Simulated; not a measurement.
Input of a run:

The input input.yaml:

```yaml
crystal:
  lattice:
    - [0.0, 2.9785, 2.9785]
    - [2.9785, 0.0, 2.9785]
    - [2.9785, 2.9785, 0.0]
  atoms:
    - { symbol: Eu, position: [0.0, 0.0, 0.0], spin: 7.0 }
    - { symbol: S, position: [0.5, 0.5, 0.5] }
hamiltonian:
  xc: pbesol
  pseudopotentials: { kind: paw }
  dispersion: d4
magnetization:
  spin_polarized: true
kpoints:
  mp_grid: { grid: [8, 8, 8] }
scf:
  occupations: { method: fermi_dirac, width: 0.05 }
output:
  forces: true
  stress: true
relax:
  f_tol: 0.01
  max_steps: 40
  cell: { stress_tol: 0.05 }
```

Potentials or basis: built-in PAW.

Launch:

```console
$ dft run input.yaml --threads 2 --pin off --max-ram 5632MiB --backend cpu --events-out ev --progress --plain --runs-dir out
```

Problem. Predict the relaxed cell.

Solution. a = 4.020 Å, b = 4.020 Å, c = 4.020 Å, α = 60.00°, β = 60.00°, γ = 60.00°.

Problem. Predict the relaxed volume.

Solution. 22.96 Å³/atom.

Problem. Estimate the net moment.

Solution. 6.90 μB per cell.

Final structure:
```
Eu S
1.0
     0.00000    2.84225    2.84225
     2.84225    0.00000    2.84225
     2.84225    2.84225    0.00000
Eu S
1 1
Direct
  0.00000 0.00000 0.00000
  0.50000 0.50000 0.50000
```

Caveat: the volume moved by -13 % from the deposited cell, more than functionals usually miss; a cell with one magnetic atom can't hold antiferromagnetic order, which such compounds often take; without U or exact exchange the f levels are misplaced, which can close gaps and shift moments and volumes; the PAW data sets come from PBE, with cores solved anew for the run's functional, which leaves a small shift of forces and pressure. The state reached can hang on the start; a lower one may exist.

The PBEsol+D4 cell relaxation behind this (2 atoms in its input) took 11 s of wall time on 2 threads of Arm Neoverse V1, with a peak memory of 0.36 GiB. The host was shared with other jobs. The program was a development build.
